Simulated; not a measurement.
## Relativity along a family in space group Fm-3m

All-electron LAPW with PBE. Each compound is solved scalar-relativistically and non-relativistic at one fixed cell (conventional cell and sites; prototypes and MP cells are computed structures that needn't be known phases). Gaps are the smallest over the k mesh and a high-symmetry path, and those under 0.4 eV may close elsewhere:

KBr: a = 6.58 Å, b = 6.58 Å, c = 6.58 Å; K 4a (0.000 0.000 0.000), Br 4b (0.500 0.000 0.000); 6×6×6 mesh, smearing 0.01 eV, COD 1010046, reported, may be off
LiBr: a = 5.49 Å, b = 5.49 Å, c = 5.49 Å; Li 4a (0.000 0.000 0.000), Br 4b (0.500 0.000 0.000); 8×8×8 mesh, smearing 0.03 eV, COD 1011363, reported, may be off
RbBr: a = 6.86 Å, b = 6.86 Å, c = 6.86 Å; Rb 4a (0.000 0.000 0.000), Br 4b (0.500 0.000 0.000); 6×6×6 mesh, smearing 0.02 eV, COD 1010048, reported, may be off
AgBr: a = 5.77 Å, b = 5.77 Å, c = 5.77 Å; Ag 4b (0.500 0.000 0.000), Br 4a (0.000 0.000 0.000); 7×7×7 mesh, smearing 0.03 eV, COD 9011682, reported
CsBr: a = 7.38 Å, b = 7.38 Å, c = 7.38 Å; Cs 4a (0.000 0.000 0.000), Br 4b (0.500 0.000 0.000); 10×10×10 mesh, smearing 0.03 eV, rocksalt type, relaxed by us

```csv
compound,largest Z,P scalar (GPa),P non-relativistic less P scalar (GPa),gap scalar (eV),gap non-relativistic (eV)
KBr,35,0.8,?,4.45,4.68
LiBr,35,0.3,+0.17,4.96,?
RbBr,37,1.0,+0.18,4.36,4.65
AgBr,47,1.5,+2.01,0.68,?
CsBr,55,0.0,+0.19,4.28,4.69
```

(1) Fill in "gap non-relativistic (eV)" for the row "AgBr".

(2) What belongs in the row "LiBr", column "gap non-relativistic (eV)"?

(3) Give the missing entry: row "KBr", column "P non-relativistic less P scalar (GPa)".

Results:

(1) 1.60.

(2) 5.30.

(3) +0.10.

Timing: 10 timed runs behind this (inputs of 2 atoms) took 3.4 to 15 s of wall time each (median 6.3 s), on one thread of Intel Xeon 6975P-C (Granite Rapids), where recorded. Some hosts were shared, so the times are rough. The program was a development build.
